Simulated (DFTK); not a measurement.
# GaN (P6_3mc) in DFTK: notebook

One crystal, GaN, is run at these levels: LDA, PBE, BLYP, PBEsol; tasks: equation of state, band structure.

Program: DFTK 0.8.2. These are calculated values, not measurements. Logs are shortened: lines on timing, memory, paths and dates and some standing lists are left out, and cuts for length are marked.

**Experimental background.**

“Studying electronic properties in GaN without electrical contacts using γ-γ vs e−-γ Perturbed Angular Correlations”, 2019, pmc:6823545 quotes, for a bulk crystal of GaN: band gap 3.503 ± 0.005 eV (direct).

The results are compared with them further down.

## 1. Starting point

It takes space group P6_3mc (No. 186, hexagonal). Conventional cell: a = 3.180 Å, b = 3.180 Å, c = 5.166 Å, α = 90.00°, β = 90.00°, γ = 120.00°. Ga (site symmetry 3m) is surrounded by 4 N at 1.94 to 1.95 Å. N (site symmetry 3m) is surrounded by 4 Ga at 1.94 to 1.95 Å.

## 2. Equation of state, LDA

run.jl

```julia
using DFTK
using PseudoPotentialData
using Unitful, UnitfulAtomic
using LinearAlgebra, Printf
include("save.jl")
disable_threading()

lines     = readlines("POSCAR")
lattice   = austrip(1u"Å") * parse(Float64, lines[2]) * hcat([parse.(Float64, split(l)) for l in lines[3:5]]...)
symbols   = vcat([fill(Symbol(s), parse(Int, n)) for (s, n) in zip(split(lines[6]), split(lines[7]))]...)
positions = [parse.(Float64, split(l)[1:3]) for l in lines[9:8+length(symbols)]]
pseudopotentials = PseudoFamily("cp2k.nc.sr.lda.v0_1.largecore.gth")
elements = Dict(s => ElementPsp(s, pseudopotentials) for s in unique(symbols))
atoms    = [elements[s] for s in symbols]

build_model(lattice, positions; symmetries=true) =
    model_DFT(lattice, atoms, positions;
              functionals=LDA(),
              temperature=austrip(0.05u"eV"),
              smearing=Smearing.FermiDirac(),
              symmetries)
Ecut  = 60.0  # hartree
kgrid = [6, 6, 3]
tol   = 1e-6
to_GPa = ustrip(uconvert(u"GPa", 1u"hartree/bohr^3"))

results["points"] = []
for scale in [0.94, 0.96, 0.98, 1.0, 1.02, 1.04, 1.06]
    println("\n=== scale = ", scale)
    model = build_model(cbrt(scale) * lattice, positions)
    basis = PlaneWaveBasis(model; Ecut, kgrid)
    t0 = time()
    scfres = self_consistent_field(basis;
                                   tol,
                                   nbandsalg=AdaptiveBands(model; n_bands_converge=13))
    seconds = time() - t0
    @printf "SCF: %d iterations, %.1f s\n" scfres.n_iter seconds
    forces = compute_forces_cart(scfres)
    stress = compute_stresses_cart(scfres)
    @printf "V = %.5f Å^3  F = %.8f Ha  max force = %.5f eV/Å  p = %.4f GPa\n" ustrip(auconvert(u"Å^3", model.unit_cell_volume)) scfres.energies.total ustrip(auconvert(u"eV/Å", maximum(norm, forces))) (-tr(stress) / 3 * to_GPa)
    push!(results["points"], save_scf!(scfres; forces, stress, d=Dict{String,Any}("seconds" => seconds, "n_matvec" => get(scfres, :n_matvec, 0))))
end

# third-order Birch-Murnaghan fit in x = V^(-2/3)
V = [0.94, 0.96, 0.98, 1.0, 1.02, 1.04, 1.06] * abs(det(lattice))
E = [p["total"] for p in results["points"]]
x = V .^ (-2 / 3)
c = [x .^ 0 x x .^ 2 x .^ 3] \ E
Δ = c[3]^2 - 3c[2] * c[4]
if Δ > 0
    x0 = (-c[3] + sqrt(Δ)) / 3c[4]
    B0 = 4 / 9 * x0^(7 / 2) * (2c[3] + 6c[4] * x0)
    @printf "V0 = %.4f Å^3  B0 = %.2f GPa\n" ustrip(auconvert(u"Å^3", x0^(-3 / 2))) B0 * to_GPa
end
```

POSCAR

```
GaN
1.0
    3.1800000000      0.0000000000      0.0000000000
   -1.5900000000      2.7539607840      0.0000000000
    0.0000000000      0.0000000000      5.1660000000
Ga N
2 2
Direct
    0.6666666667      0.3333333333      0.5000000000
    0.3333333333      0.6666666667      0.0000000000
    0.6666666667      0.3333333333      0.8750000000
    0.3333333333      0.6666666667      0.3750000000
```

Potentials or basis: cp2k.nc.sr.lda.v0_1.largecore.gth (LDA, GTH, large core).

Run with:

```console
$ julia --threads=1 run.jl  # save.jl only writes the numbers to a file and isn't shown; printed stress counts tension as positive; times include loading and compiling
```

Log:

```text
=== scale = 0.94
n     Energy            log10(ΔE)   log10(Δρ)   Diag   Δtime
---   ---------------   ---------   ---------   ----   ------
  1   -24.29475264750                   -0.28    5.8    5.33s
  2   -24.50192254991       -0.68       -0.70    3.5    3.85s
  3   -24.55240057471       -1.30       -1.64    3.5    3.49s
  4   -24.55244661439       -4.34       -2.17    1.7    2.26s
  5   -24.55250094215       -4.26       -2.99    1.9    2.31s
  6   -24.55250177835       -6.08       -3.34    3.1    3.34s
  7   -24.55250178806       -8.01       -3.77    1.5    2.19s
  8   -24.55250181621       -7.55       -4.71    2.0    2.54s
  9   -24.55250181694       -9.14       -5.23    3.1    2.94s
 10   -24.55250181696      -10.70       -6.04    2.2    2.41s
SCF: 10 iterations, 31.0 s
V = 42.52723 Å^3  F = -24.55250182 Ha  max force = 0.12542 eV/Å  p = -13.0177 GPa

=== scale = 0.96
n     Energy            log10(ΔE)   log10(Δρ)   Diag   Δtime
---   ---------------   ---------   ---------   ----   ------
[... 54 further cycles ...]
  2   -24.51913291170       -0.65       -0.95    3.0    3.07s
  3   -24.53125518425       -1.92       -1.56    3.0    3.27s
  4   -24.53127576790       -4.69       -2.18    1.0    1.62s
  5   -24.53130457965       -4.54       -2.72    2.1    2.61s
  6   -24.53130939541       -5.32       -3.67    2.1    2.58s
  7   -24.53130949533       -7.00       -4.43    3.4    3.00s
  8   -24.53130949592       -9.23       -4.74    3.0    3.35s
  9   -24.53130949621       -9.54       -5.61    2.0    1.89s
 10   -24.53130949622      -11.02       -5.94    3.2    3.60s
 11   -24.53130949622      -12.09       -6.77    1.7    1.78s
SCF: 11 iterations, 32.3 s
V = 47.95624 Å^3  F = -24.53130950 Ha  max force = 0.09392 eV/Å  p = -28.3002 GPa
V0 = 40.7419 Å^3  B0 = 206.48 GPa
```

Wall time 4.7 min (1 thread of AMD EPYC 9R45 (Zen 5), shared host); peak memory 2 GiB.

Results:

```
Equilibrium volume                        : 10.19 Å³/atom (rough: see the caveat)
Bulk modulus at fixed shape and positions : 206 GPa (rough)
```

Energy against volume, from the lowest point:
```csv
volume (Å³/atom),energy (meV/atom)
10.632,0.00
10.858,13.97
11.084,32.49
11.310,55.35
11.537,81.66
11.763,111.48
11.989,144.17
```

Caveat: the k mesh is coarse (spacing up to 0.41 Å⁻¹), so the values aren't converged; the minimum lies near or beyond the end of the volumes run; the cutoff is short for these potentials, so energies and forces aren't converged, fitted volumes are rough and the log's stress (off by 3 to 10 GPa or more in trials) isn't used; the cell was scaled at fixed shape and fractional positions, which overstates the stiffness of a crystal with free parameters, most of all of layers and chains; this set keeps more shells in the core, which shifts pressures and gaps.

## 3. Band structure, PBE

run.jl

```julia
using DFTK
using PseudoPotentialData
using Unitful, UnitfulAtomic
using LinearAlgebra, Printf
include("save.jl")
disable_threading()

lines = readlines("GaN.cif")
tag(name) = parse(Float64, split(only(filter(startswith(name), lines)))[2])
a, b, c = tag.(["_cell_length_a", "_cell_length_b", "_cell_length_c"])
α, β, γ = deg2rad.(tag.(["_cell_angle_alpha", "_cell_angle_beta", "_cell_angle_gamma"]))
cx, cy  = cos(β), (cos(α) - cos(β) * cos(γ)) / sin(γ)
lattice = austrip(1u"Å") * [a b*cos(γ) c*cx; 0 b*sin(γ) c*cy; 0 0 c*sqrt(1 - cx^2 - cy^2)]
sites     = split.(lines[findlast(startswith("_atom_site_"), lines)+1:end])
symbols   = [Symbol(s[2]) for s in sites]
positions = [parse.(Float64, s[5:7]) for s in sites]
pseudopotentials = PseudoFamily("cp2k.nc.sr.pbe.v0_1.largecore.gth")
elements = Dict(s => ElementPsp(s, pseudopotentials) for s in unique(symbols))
atoms    = [elements[s] for s in symbols]

build_model(lattice, positions; symmetries=true) =
    model_DFT(lattice, atoms, positions;
              functionals=PBE(),
              temperature=austrip(0.05u"eV"),
              smearing=Smearing.FermiDirac(),
              symmetries)
Ecut  = 60.0  # hartree
kgrid = [8, 8, 4]
tol   = 1e-6
to_GPa = ustrip(uconvert(u"GPa", 1u"hartree/bohr^3"))

model = build_model(lattice, positions)
basis = PlaneWaveBasis(model; Ecut, kgrid)
display(basis)
scfres = self_consistent_field(basis;
                               tol,
                               nbandsalg=AdaptiveBands(model; n_bands_converge=13))
display(scfres.energies)
@printf "Fermi level: %.6f eV\n" ustrip(auconvert(u"eV", something(scfres.εF, NaN)))
forces = compute_forces_cart(scfres)
println("Forces (eV/Å)")
for (s, f) in zip(symbols, forces)
    @printf "%-3s %12.6f %12.6f %12.6f\n" s ustrip.(auconvert.(u"eV/Å", f))...
end
stress = compute_stresses_cart(scfres)
println("Stress (GPa)")
display(round.(stress * to_GPa; digits=4))
println("Levels at the first k-point (eV): ", round.(ustrip.(auconvert.(u"eV", scfres.eigenvalues[1][1:scfres.n_bands_converge])); digits=4))
save_scf!(scfres; forces, stress)

points = Dict("G" => [0.0, 0.0, 0.0], "A" => [0.0, 0.0, 0.5], "H" => [0.3333333333, 0.3333333333, 0.5], "K" => [0.3333333333, 0.3333333333, 0.0], "L" => [0.5, 0.0, 0.5], "M" => [0.5, 0.0, 0.0])
segments = [("G", "M", 6), ("M", "K", 4), ("K", "G", 7), ("G", "A", 3), ("A", "L", 6), ("L", "H", 4), ("H", "A", 7), ("L", "M", 3), ("K", "H", 3)]
kcoords = vcat([[points[a] + t * (points[b] - points[a]) for t in range(0, 1, n)] for (a, b, n) in segments]...)
bands = compute_bands(scfres, ExplicitKpoints(kcoords); n_bands=15, tol=1e-5)
for (k, ε) in zip(bands.basis.kpoints, bands.eigenvalues)
    @printf "%d %8.4f %8.4f %8.4f " k.spin k.coordinate...
    println(join([@sprintf("%9.4f", e) for e in ustrip.(auconvert.(u"eV", ε .- scfres.εF))]))
end
results["band_energies"] = rows(bands.eigenvalues); results["band_kpoints"] = rows(kcoords)
```

GaN.cif

```cif
data_GaN
_cell_length_a 3.18000000
_cell_length_b 3.18000000
_cell_length_c 5.16600000
_cell_angle_alpha 90.00000000
_cell_angle_beta 90.00000000
_cell_angle_gamma 120.00000000
_space_group_name_H-M_alt 'P1'
_space_group_name_Hall 'P 1'
_space_group_IT_number 1
loop_
_space_group_symop_operation_xyz
'x,y,z'
loop_
_atom_site_label
_atom_site_type_symbol
_atom_site_symmetry_multiplicity
_atom_site_Wyckoff_symbol
_atom_site_fract_x
_atom_site_fract_y
_atom_site_fract_z
_atom_site_occupancy
Ga1 Ga 1 a 0.6666666667 0.3333333333 0.5000000000 1
Ga2 Ga 1 a 0.3333333333 0.6666666667 0.0000000000 1
N1 N 1 a 0.6666666667 0.3333333333 0.8750000000 1
N2 N 1 a 0.3333333333 0.6666666667 0.3750000000 1
```

Potentials or basis: cp2k.nc.sr.pbe.v0_1.largecore.gth (PBE, GTH, large core).

Run with:

```console
$ julia --threads=1 run.jl  # save.jl only writes the numbers to a file and isn't shown; printed stress counts tension as positive; times include loading and compiling
```

Wall time 98 s (1 thread of AMD EPYC 9R45 (Zen 5), shared host); peak memory 2.5 GiB.

The run converged. Its results:

| Item | Value |
| --- | --- |
| Free energy | -663.2907 eV |
| Largest force | 0.129 eV/Å |
| Band gap on the k mesh | 2.33 eV, direct |
| Band gap along the path | 2.33 eV, direct |

Forces in eV/Å, atoms in the order of the input:
```
Ga   0.000  0.000 -0.129
Ga   0.000  0.000 -0.129
N    0.000  0.000  0.129
N    0.000  0.000  0.129
```

Levels at the corners of the path, in eV from the valence-band top:
```csv
point,band 6,band 7,band 8,band 9,band 10,band 11
Γ,-0.06,0.00,0.00,2.33,4.56,9.57
M,-2.60,-2.17,-0.90,5.23,5.83,6.30
K,-2.92,-2.92,-2.63,5.28,8.21,8.21
Γ,-0.06,0.00,0.00,2.33,4.56,9.57
A,-0.51,-0.51,-0.51,4.63,4.63,8.80
L,-1.83,-1.82,-1.82,4.62,4.62,8.02
H,-4.10,-1.37,-1.37,6.69,6.69,7.49
A,-0.51,-0.51,-0.51,4.63,4.63,8.80
L,-1.83,-1.82,-1.82,4.62,4.62,8.02
M,-2.60,-2.17,-0.90,5.23,5.83,6.30
K,-2.92,-2.92,-2.63,5.28,8.21,8.21
H,-4.10,-1.37,-1.37,6.69,6.69,7.49
```

Caveat: the cutoff is short for these potentials, so energies and forces aren't converged, fitted volumes are rough and the log's stress (off by 3 to 10 GPa or more in trials) isn't used; this set keeps more shells in the core, which shifts pressures and gaps.

## 4. Equation of state, BLYP

run.jl

```julia
using DFTK
using PseudoPotentialData
using Unitful, UnitfulAtomic
using LinearAlgebra, Printf
include("save.jl")
disable_threading()

lines     = readlines("POSCAR")
lattice   = austrip(1u"Å") * parse(Float64, lines[2]) * hcat([parse.(Float64, split(l)) for l in lines[3:5]]...)
symbols   = vcat([fill(Symbol(s), parse(Int, n)) for (s, n) in zip(split(lines[6]), split(lines[7]))]...)
positions = [parse.(Float64, split(l)[1:3]) for l in lines[9:8+length(symbols)]]
pseudopotentials = Dict(:Ga => "Ga.upf", :N => "N.upf")
elements = Dict(s => ElementPsp(s, pseudopotentials; rcut=10.0) for s in unique(symbols))
atoms    = [elements[s] for s in symbols]

build_model(lattice, positions; symmetries=true) =
    model_DFT(lattice, atoms, positions;
              functionals=[:gga_x_b88, :gga_c_lyp],
              temperature=austrip(0.05u"eV"),
              smearing=Smearing.FermiDirac(),
              symmetries)
Ecut  = 30.0  # hartree
kgrid = [6, 6, 3]
tol   = 1e-6
to_GPa = ustrip(uconvert(u"GPa", 1u"hartree/bohr^3"))

results["points"] = []
for scale in [0.94, 0.96, 0.98, 1.0, 1.02, 1.04, 1.06]
    println("\n=== scale = ", scale)
    model = build_model(cbrt(scale) * lattice, positions)
    basis = PlaneWaveBasis(model; Ecut, kgrid)
    t0 = time()
    scfres = self_consistent_field(basis;
                                   tol,
                                   nbandsalg=AdaptiveBands(model; n_bands_converge=23))
    seconds = time() - t0
    @printf "SCF: %d iterations, %.1f s\n" scfres.n_iter seconds
    forces = compute_forces_cart(scfres)
    stress = compute_stresses_cart(scfres)
    @printf "V = %.5f Å^3  F = %.8f Ha  max force = %.5f eV/Å  p = %.4f GPa\n" ustrip(auconvert(u"Å^3", model.unit_cell_volume)) scfres.energies.total ustrip(auconvert(u"eV/Å", maximum(norm, forces))) (-tr(stress) / 3 * to_GPa)
    push!(results["points"], save_scf!(scfres; forces, stress, d=Dict{String,Any}("seconds" => seconds, "n_matvec" => get(scfres, :n_matvec, 0))))
end

# third-order Birch-Murnaghan fit in x = V^(-2/3)
V = [0.94, 0.96, 0.98, 1.0, 1.02, 1.04, 1.06] * abs(det(lattice))
E = [p["total"] for p in results["points"]]
x = V .^ (-2 / 3)
c = [x .^ 0 x x .^ 2 x .^ 3] \ E
Δ = c[3]^2 - 3c[2] * c[4]
if Δ > 0
    x0 = (-c[3] + sqrt(Δ)) / 3c[4]
    B0 = 4 / 9 * x0^(7 / 2) * (2c[3] + 6c[4] * x0)
    @printf "V0 = %.4f Å^3  B0 = %.2f GPa\n" ustrip(auconvert(u"Å^3", x0^(-3 / 2))) B0 * to_GPa
end
```

POSCAR is that of step 2.

Potentials or basis: SPMS 1.0 (PBE).

Run with:

```console
$ julia --threads=1 run.jl  # save.jl only writes the numbers to a file and isn't shown; printed stress counts tension as positive; times include loading and compiling
```

Log:

```text
=== scale = 0.94
n     Energy            log10(ΔE)   log10(Δρ)   Diag   Δtime
---   ---------------   ---------   ---------   ----   ------
  1   -167.8179598075                   -0.34    5.7    3.08s
  2   -168.0847233251       -0.57       -0.72    3.1    1.91s
  3   -168.1274289855       -1.37       -1.43    3.2    1.29s
  4   -168.1283617994       -3.03       -2.23    2.0    1.39s
  5   -168.1284133378       -4.29       -2.70    1.6    1.27s
  6   -168.1284202149       -5.16       -3.63    2.1    1.46s
  7   -168.1284203477       -6.88       -3.77    2.9    1.65s
  8   -168.1284203599       -7.92       -4.15    1.0    746ms
  9   -168.1284203664       -8.18       -4.90    2.4    1.32s
 10   -168.1284203667       -9.56       -5.36    2.9    1.59s
[... 71 further cycles ...]
  3   -168.1456029868       -1.86       -1.57    2.5    2.20s
  4   -168.1460489995       -3.35       -2.09    1.1    1.65s
  5   -168.1460813593       -4.49       -2.45    2.1    1.92s
  6   -168.1460949074       -4.87       -2.99    1.6    1.69s
  7   -168.1460961817       -5.89       -3.27    2.0    1.53s
  8   -168.1460963662       -6.73       -3.52    1.1    1.65s
  9   -168.1460964556       -7.05       -4.09    1.8    1.74s
 10   -168.1460964671       -7.94       -4.76    2.4    2.02s
 11   -168.1460964675       -9.35       -4.99    2.3    2.15s
 12   -168.1460964676      -10.26       -6.00    1.1    1.68s
SCF: 12 iterations, 24.1 s
V = 47.95624 Å^3  F = -168.14609647 Ha  max force = 0.11140 eV/Å  p = -3.0767 GPa
V0 = 48.7147 Å^3  B0 = 155.83 GPa
```

Wall time 4.9 min (1 thread of AMD EPYC 9R45 (Zen 5), shared host); peak memory 1.7 GiB.

Results:

* Equilibrium volume: 12.18 Å³/atom (rough: see the caveat)
* Bulk modulus at fixed shape and positions: 156 GPa (rough)

Energy against volume, from the lowest point:
```csv
volume (Å³/atom),energy (meV/atom)
10.632,120.25
10.858,84.12
11.084,55.27
11.310,32.94
11.537,16.49
11.763,6.38
11.989,0.00
```

Caveat: the k mesh is coarse (spacing up to 0.41 Å⁻¹), so the values aren't converged; the minimum lies near or beyond the end of the volumes run; the cutoff is short for these potentials, so energies and forces aren't converged, fitted volumes are rough and the log's stress (off by 3 to 10 GPa or more in trials) isn't used; the cell was scaled at fixed shape and fractional positions, which overstates the stiffness of a crystal with free parameters, most of all of layers and chains; the potentials were made for another functional, which shifts forces and pressure.

## 5. Equation of state, PBEsol

run.jl: that of step 4 with these lines changed.

```diff
@@ -7,6 +7,7 @@
 
-lines     = readlines("POSCAR")
-lattice   = austrip(1u"Å") * parse(Float64, lines[2]) * hcat([parse.(Float64, split(l)) for l in lines[3:5]]...)
-symbols   = vcat([fill(Symbol(s), parse(Int, n)) for (s, n) in zip(split(lines[6]), split(lines[7]))]...)
-positions = [parse.(Float64, split(l)[1:3]) for l in lines[9:8+length(symbols)]]
+lines     = readlines("GaN.xyz")
+cell_ang  = reshape(parse.(Float64, split(match(r"Lattice=\"([^\"]+)\"", lines[2])[1])), 3, 3)
+lattice   = austrip(1u"Å") * cell_ang
+symbols   = [Symbol(split(l)[1]) for l in lines[3:end]]
+positions = [round.(cell_ang \ parse.(Float64, split(l)[2:4]); digits=9) for l in lines[3:end]]
 pseudopotentials = Dict(:Ga => "Ga.upf", :N => "N.upf")
@@ -17,3 +18,3 @@
     model_DFT(lattice, atoms, positions;
-              functionals=[:gga_x_b88, :gga_c_lyp],
+              functionals=PBEsol(),
               temperature=austrip(0.05u"eV"),
@@ -21,3 +22,3 @@
               symmetries)
-Ecut  = 30.0  # hartree
+Ecut  = 35.0  # hartree
 kgrid = [6, 6, 3]
```

GaN.xyz

```xyz
4
Lattice="3.1800000000 0.0000000000 0.0000000000 -1.5900000000 2.7539607840 0.0000000000 0.0000000000 0.0000000000 5.1660000000" Properties=species:S:1:pos:R:3 pbc="T T T"
Ga     1.5900000002      0.9179869279      2.5830000000
Ga    -0.0000000002      1.8359738561      0.0000000000
N      1.5900000002      0.9179869279      4.5202500000
N     -0.0000000002      1.8359738561      1.9372500000
```

Potentials or basis: SG15 1.2 (PBE).

Run with:

```console
$ julia --threads=1 run.jl  # save.jl only writes the numbers to a file and isn't shown; printed stress counts tension as positive; times include loading and compiling
```

It took 5.6 min on 1 thread of AMD EPYC 9R45 (Zen 5), shared host; peak memory 1.7 GiB.

The run converged. Its results:

* Equilibrium volume: 11.46 Å³/atom (rough: see the caveat)
* Bulk modulus at fixed shape and positions: 187 GPa (rough)

Energy against volume, from the lowest point:
```
volume (Å³/atom)  energy (meV/atom)
          10.632              39.60
          10.858              20.11
          11.084               7.51
          11.310               1.39
          11.537               0.00
          11.763               4.21
          11.989              13.02
```

Caveat: the k mesh is coarse (spacing up to 0.41 Å⁻¹), so the values aren't converged; the cutoff is short for these potentials, so energies and forces aren't converged, fitted volumes are rough and the log's stress (off by 3 to 10 GPa or more in trials) isn't used; the cell was scaled at fixed shape and fractional positions, which overstates the stiffness of a crystal with free parameters, most of all of layers and chains; the potentials were made for another functional, which shifts forces and pressure.

## 6. Comparison with measurements

Step 3. A measured gap of GaN is 3.503 eV (direct; quoted in “Studying electronic properties in GaN without electrical contacts using γ-γ vs e−-γ Perturbed Angular Correlations”, 2019, pmc:6823545); the calculated 2.33 eV misses it by -1.18 eV. Spin-orbit coupling on Ga is left out. The value is that of PBE, without temperature or zero-point motion. Semilocal functionals fall short of measured gaps as a rule.
